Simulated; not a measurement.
# Li2GePbS4: where the heat goes in a short trajectory

All numbers below come from DFT PBE, scalar-relativistic, plane waves, PAW. The runs took a 420 eV cutoff, a shifted (0.5, 0.5, 0.5 steps) 2×2×2 mesh and Fermi–Dirac smearing (0.1 eV). The mesh is coarse. Spin–orbit coupling is left out, which can shift energies with elements as heavy as these. No spin polarisation.

16 atoms start on the lattice sites below (V = 343.3 Å³, 1.04 times the source cell's; static pressure -0.37 GPa, largest force component 0.05 eV/Å) with velocities drawn for 1200 K; constant energy, at which the real crystal may have melted, fixed cell, 41 steps of 1.5 fs.

```
Li Ge Pb S
1.0
     6.60823    0.00000    0.00000
     0.00000    6.60823    0.00000
     0.00000    0.00000    7.86242
Li Ge Pb S
4 2 2 8
Cartesian
  0.0000 3.3041 1.9656
  3.3041 0.0000 5.8968
  3.3041 0.0000 1.9656
  0.0000 3.3041 5.8968
  0.0000 0.0000 3.9312
  3.3041 3.3041 0.0000
  0.0000 0.0000 0.0000
  3.3041 3.3041 3.9312
  2.0023 2.0023 1.2769
  5.3064 5.3064 5.2081
  5.3064 1.3018 2.6544
  2.0023 4.6059 6.5856
  1.3018 1.3018 5.2081
  4.6059 4.6059 1.2769
  1.3018 5.3064 2.6544
  4.6059 2.0023 6.5856
```

```
t (fs) T (K) kinetic energy (meV/atom) potential energy over the first frame (meV/atom) P with the kinetic part (GPa)
   0.0   1200                      145.4                                               0.0                           0.40
   4.5   1149                      139.2                                               6.2                           0.48
   9.0   1010                      122.3                                              23.1                           0.65
  13.5    823                       99.8                                              45.7                           0.85
  18.0    642                       77.8                                              67.8                           1.00
  22.5    507                       61.4                                              84.2                           1.02
  27.0    436                       52.9                                              92.7                           0.91
  31.5    422                       51.1                                              94.4                           0.70
  36.0    440                       53.4                                              92.2                           0.48
  40.5    469                       56.9                                              88.6                           0.31
  45.0    494                       59.9                                              85.6                           0.25
  49.5    507                       61.4                                              84.1                           0.34
  54.0    498                       60.3                                              85.2                           0.57
  58.5    462                       56.0                                              89.5                           0.94
```

T counts 3N − 3 degrees of freedom. Means over every step of the second half, not only the rows shown: T = 470 K, kinetic energy 57.0 meV/atom, potential energy 88.5 meV/atom, P = 0.54 GPa.

Question: Does the potential energy follow equipartition for harmonic vibrations?

Answer: In a harmonic crystal each vibration holds as much potential as kinetic energy on average, here 57.0 meV/atom. The run has 88.5, a ratio of 1.55. All modes start in phase at zero potential energy, and slow ones that pass their first turning point in this window can alone give an excess; anharmonic motion or disorder setting in would add to it. At constant energy a start from the lattice sites hands about half of the kinetic energy to the potential, so T should settle near 600 K. So short a run gives a rough mean.

Question: Split the rise of pressure into the kinetic part and the rest. Can a thermal Grüneisen parameter be estimated?

Answer: The program counts the kinetic part as N k_B T/V = 0.30 GPa. The pressure lies 0.91 GPa over the static one in all, so the forces add 0.60 GPa. For a harmonic mode with ω ∝ V^(−γ) and an amplitude that scales with the cell, the forces add (2γ − 2/3)U/V, which needs no equipartition; when U equals the kinetic energy K, this and the kinetic part 2K/(3V) sum to the Mie–Grüneisen γE_th/V. With U = N × 88.5 meV, γ = 1/3 + V ΔP_forces/(2U) = 0.79, for harmonic vibrations a mean over the modes weighted by their potential energy, for uniform scaling of the cell (in a layered or otherwise anisotropic crystal this differs from γ under hydrostatic pressure). Most solids fall between 1 and 3, and tetrahedral, framework and layered ones often lower; anharmonic motion and pressure swings in a cell of 16 atoms make this value uncertain by tenths or more.

Wall times with 16 atoms in the input: PBE single point, 2.5 s; PBE dynamics run, 59 s. They ran on 4 threads (processor not recorded). Launch command: `dft run input.yaml --threads 4 --pin off --max-ram 5120MiB --backend cpu --events-out ev --progress --plain --runs-dir out`. Each time covers all that its run computed. The program was a development build.
